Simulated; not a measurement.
# Si under changes of volume

One of the cells (13.979 Å³/atom); the others are scaled copies at fixed shape and fractional positions:

```xyz
1
Lattice="-1.6269 1.6269 1.3203 1.6269 -1.6269 1.3203 1.6269 1.6269 -1.3203" Properties=species:S:1:pos:R:3 pbc="T T T"
Si    0.0000    0.0000    0.0000
```

This isn't the form of Si at room conditions, which is diamond.

- Program: an electronic-structure code
- Functional: r2SCAN
- Potentials or basis: built-in PAW
- Cutoff: 500 eV (not typed: the program's choice for these potentials)
- k mesh: 13 × 13 × 13
- Occupations: fermi-dirac, width 0.05 eV
- Spin: no spin polarisation

```csv
volume (Å³/atom),energy over the lowest point (meV/atom),pressure (GPa)
13.140,?,?
13.420,6.58,4.1
13.699,1.42,1.8
13.979,0.00,-0.1
14.258,1.72,-1.8
14.538,6.35,-3.4
14.818,13.62,-4.8
```

Problem. What does the run at 13.140 Å³/atom give?

Solution. Energy over the lowest point 15.94 meV/atom; pressure 6.6 GPa.

Worked out: A Birch-Murnaghan fit of order 3 (a polynomial in V^(-2/3)) to the other rows has its minimum at 13.96 Å³/atom with B0 = V·E''(V) = 93 GPa and B' = 4.7 at fixed shape and positions, which overstates the stiffness. It gives 15.80 meV/atom at 13.140 Å³/atom, against the run's 15.94, and -dE/dV = 6.5 GPa, against 6.6.

Energies are extrapolated to zero smearing.

Caveats: the PAW data sets come from PBE, with cores solved anew for the run's functional, which leaves a small shift of forces and pressure.

Run times: 7 timed runs behind this (r2SCAN single point) needed 8 to 9.6 s of wall time each (median 8.3 s), on 2 threads of Intel Xeon at 2.5 GHz (Skylake/Cascade Lake). Launch command: `dft run input.yaml --threads 2 --pin off --max-ram 5632MiB --backend cpu --events-out ev --progress --plain --runs-dir out`. The hosts were shared with other jobs. The program was a development build.
